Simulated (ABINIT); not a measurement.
Runs of ABINIT 10.8.3 (patched build) on AlPt. The structure is cubic, space group Pm-3m (No. 221). Conventional cell: a = 3.092 Å, b = 3.092 Å, c = 3.092 Å, α = 90.00°, β = 90.00°, γ = 90.00°. Pt (site symmetry m-3m) is surrounded by 8 Al at 2.68 Å. Al (site symmetry m-3m) has 8 Pt at 2.68 Å as nearest neighbours. Measurements of this composition are mostly on another form, of space group No. 198.

| task | potentials or basis | cell | k mesh | cutoff (eV) | smearing | cell freedom (optcell) | optimiser (ionmov) | cutoff smearing ecutsm (Ha) | force stop (Ha/bohr) | fine-grid cutoff | gap on the mesh (eV) | pressure (GPa) |
| --- | --- | --- | --- | --- | --- | --- | --- | --- | --- | --- | --- | --- |
| relaxation of cell and atoms | unnamed-code PAW PBE default generated set, frozen core | relaxed | 7 × 7 × 7 | 419 | fermi-dirac 0.05 eV | 2 | 2 | 0.5 | 2e-05 | 838.111 eV | none | 0.0 |
| single point | unnamed-code PAW PBE default generated set, frozen core | cell relaxed | 7 × 7 × 7 | 419 | fermi-dirac 0.05 eV | - | - | - | - | 838.111 eV | none | (a) |
| positron lifetime | JTH PAW PBE v2.0 | as given | 6 × 6 × 6 | 327 | fermi-dirac 0.2 eV | - | - | - | - | 653.073 eV | none | - |
| phonons | unnamed-code PAW PBE default generated set, frozen core | cell relaxed at zero pressure by an earlier run | 12 × 12 × 12 | 419 | cold (ABINIT) 0.136 eV | - | - | 0.5 | - | 838.111 eV | none | 0.2 |

Alike in all rows: level PBEsol; no spin polarisation.

**Question.** Fill in the values left out.

**Answer.** (a) -0.1.

Caveats: the PAW data sets were made with another functional, which shifts forces and pressure a little; the atomic spheres overlap (some runs); the PAW basis is incomplete for the positron (some runs).

A k mesh can miss the band edges, and the runs leave out spin-orbit coupling on Pt.

A gap of «none» marks a metal or a gap under the smearing width.

The runs don't all hold the same shells in valence.

Timing: 4 timed runs behind this took 5.1 s to 3.7 min of wall time each, on one thread of Arm Neoverse V2 or Intel Xeon 6975P-C (Granite Rapids). Of these: PBEsol single point (2 atoms), 26 s; PBEsol cell relaxation (2 atoms), 1.7 min; PBEsol phonon run, 3.7 min. Each time covers all that its run computed. The hosts were shared, so the times are rough.
